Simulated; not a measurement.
**HF on several surfaces: where does it stick?**

Plane-wave DFT, PBE+D3(BJ), scalar-relativistic PAW potentials, cutoff 420 eV, no spin-orbit coupling; no spin polarisation. One HF on the relaxed slab of each surface, relaxed from 2 starts; the lowest end is kept. E_ads counts from the clean slab and the free molecule, negative is bound, no zero-point or thermal terms.

| surface | area per molecule (Å²) | slab thickness (Å) |
| --- | --- | --- |
| Ta (Im-3m)(110), top plane Ta | 31 | 4.6 |
| Cu (Fm-3m)(111), top plane Cu | 22 | 4.1 |
| TiO₂ (P4_2/mnm)(110), top plane O closed with OH | 39 | 5.8 |

Q: Order the surfaces by binding, and say what becomes of the molecule.

A:
| surface | E_ads (eV) | ends as | lowest atom over the slab (Å) |
| --- | --- | --- | --- |
| TiO₂ (P4_2/mnm)(110), top plane O closed with OH | -0.61 | one piece | 0.37 |
| Ta (Im-3m)(110), top plane Ta | -0.40 | one piece | 1.87 |
| Cu (Fm-3m)(111), top plane Cu | -0.19 | one piece | 2.41 |

Q: What does that mean for selective growth or etching at 600 K?

A: Where it stays in one piece the residence time is τ = 10⁻¹³ s × exp(−E_ads/k_BT): TiO₂ (P4_2/mnm)(110), top plane O closed with OH 10^-8 s, Ta (Im-3m)(110), top plane Ta 10^-10 s, Cu (Fm-3m)(111), top plane Cu 10^-11 s. The spread of 0.42 eV between the strongest and the weakest surface is 8 k_BT, which favours TiO₂ (P4_2/mnm)(110), top plane O closed with OH. Selectivity in a process also hangs on barriers, coverage, defects and the groups that really cover the surface; few starts were tried, so lower ends can exist.

Spin-orbit coupling, left out, matters for the members with heavy elements. Slabs are thin, meshes coarse (errors of a tenth or two of an eV), and their faces ideal or simply closed, not reconstructed as in a reactor.

Cost: about 200 core-minutes for the runs cited, on Arm Neoverse V2, Intel Xeon 6975P-C (Granite Rapids) (shared hosts).